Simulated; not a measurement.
A relaxation computed with an electronic-structure code, from input to last step.

```yaml
crystal:
  lattice:
    - [4.0713467816, 0.0, 0.0]
    - [0.0, 4.0713467816, 0.0]
    - [0.0, 0.0, 5.7079216614]
  atoms:
    - { symbol: Al, position: [0.0, 0.0, 0.5] }
    - { symbol: Ga, position: [0.5, 0.5, 0.0] }
    - { symbol: As, position: [0.5, 0.0, 0.748724241] }
    - { symbol: As, position: [0.0, 0.5, 0.251275759] }
basis:
  ecutwfc: 420
kpoints:
  mp_grid: { grid: [8, 8, 6] }
hamiltonian:
  xc: pbe
scf:
  occupations: { method: gaussian, width: 0.02 }
output:
  forces: true
  stress: true
  eigenvalues: true
relax:
  adjacent_minimum: "off"
  f_tol: 0.01
  max_steps: 60
  cell: { stress_tol: 0.1 }
```

```bash
dft run input.yaml --threads 1 --pin off --max-ram 2560MiB --backend cpu --events-out ev --progress --plain --runs-dir out
```

Method: DFT PBE, scalar-relativistic, plane waves, PAW.

Of 4 frames 3 are shown, positions in Å and forces in eV/Å; the SCF threshold varies from step to step. Steps run on the plane waves of an earlier cell, with a Pulay correction in the pressure. The basis is chosen afresh for the last frame, the zero of the energies, and at times for earlier ones too; energy and pressure step there, also at an unchanged geometry.

```xyz
4
Lattice="4.0713 0.0000 0.0000 0.0000 4.0713 0.0000 0.0000 0.0000 5.7079" Properties=species:S:1:pos:R:3:forces:R:3 pbc="T T T" step=1 free_energy_over_end_meV_per_atom=0.17 pressure_GPa=-0.13
Al    0.0000    0.0000    2.8540    0.0000    0.0000    0.0000
Ga    2.0357    2.0357    0.0000    0.0000    0.0000    0.0000
As    2.0357    0.0000    4.2737    0.0000    0.0000   -0.0263
As    0.0000    2.0357    1.4343    0.0000    0.0000    0.0263
4
Lattice="4.0586 0.0000 0.0000 0.0000 4.0586 0.0000 0.0000 0.0000 5.7336" Properties=species:S:1:pos:R:3:forces:R:3 pbc="T T T" step=2 free_energy_over_end_meV_per_atom=0.00 pressure_GPa=-0.01
Al    0.0000    0.0000    2.8668    0.0000    0.0000    0.0000
Ga    2.0293    2.0293    0.0000    0.0000    0.0000    0.0000
As    2.0293    0.0000    4.2903    0.0000    0.0000    0.0101
As    0.0000    2.0293    1.4433    0.0000    0.0000   -0.0101
4
Lattice="4.0592 0.0000 0.0000 0.0000 4.0592 0.0000 0.0000 0.0000 5.7309" Properties=species:S:1:pos:R:3:forces:R:3 pbc="T T T" step=4 free_energy_over_end_meV_per_atom=0.00 pressure_GPa=0.00
Al    0.0000    0.0000    2.8655    0.0000    0.0000    0.0000
Ga    2.0296    2.0296    0.0000    0.0000    0.0000    0.0000
As    2.0296    0.0000    4.2892    0.0000    0.0000   -0.0006
As    0.0000    2.0296    1.4418    0.0000    0.0000    0.0006
```

The run took 110 s on 1 thread of Arm Neoverse N1, on a shared host, peak memory 0.42 GiB.